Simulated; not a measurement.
AlAgS$_{2}$: reading a single point

```
CELL_PARAMETERS angstrom
3.55418 0.00000 0.00000
-1.77709 3.07801 0.00000
0.00000 0.00000 6.94588
ATOMIC_POSITIONS crystal
Ag 0.33330 0.66670 0.54500
Al 0.00000 0.00000 0.00000
S 0.33330 0.66670 0.18600
S 0.66670 0.33330 0.81400
```

Method: PBE, no spin polarisation; PAW, plane waves to 420 eV, 8×8×4 Γ-centred mesh, fermi-dirac occupations (width 0.067 eV), atoms fixed.

**Formation energy.** -0.68 eV an atom against the elements' usual phases (free molecules for gases, crystals otherwise, with no correction for O₂ or N₂), so it is bound against them; other compounds may still compete. Relaxing would lower it.
**Contacts.** Ag–S at 2.49 Å: least valence density 0.44 e/Å³ and ELF 0.29 there. Al–S at 2.42 Å is left out, since its least density falls inside a PAW sphere. Both are smooth PAW fields, read partly inside the augmentation spheres.
**Forces.** The largest is on Al2: 0.92 eV/Å, components (0.00, 0.00, 0.92). It makes 58° with the line to a nearest neighbour, S3 at 2.42 Å.
**Band edges.** Within 0.7 eV of the edges, the states project mainly on S p (77 %) and Ag d (16 %) below the gap and on Ag s (30 %), Al s (25 %) and S p (16 %) above it.
**Charges.** Bader charges in e: Al +2.27, Ag +0.40, S -1.33. In the mean Al gives up most and S takes most.
**Electronic structure.** The gap is 1.60 eV, indirect (the least direct gap found is 1.68 eV).
**Stress.** The pressure is -0.6 GPa (compression positive), so with the atoms held at these fractions the cell would first shrink; the forces are large, so a full relaxation may end otherwise.

Origin: a database entry at a rescaled volume.

Time and hardware: the run behind this (4 atoms in its input) took 36 s of wall time on one thread (processor not recorded). The program was a development build.
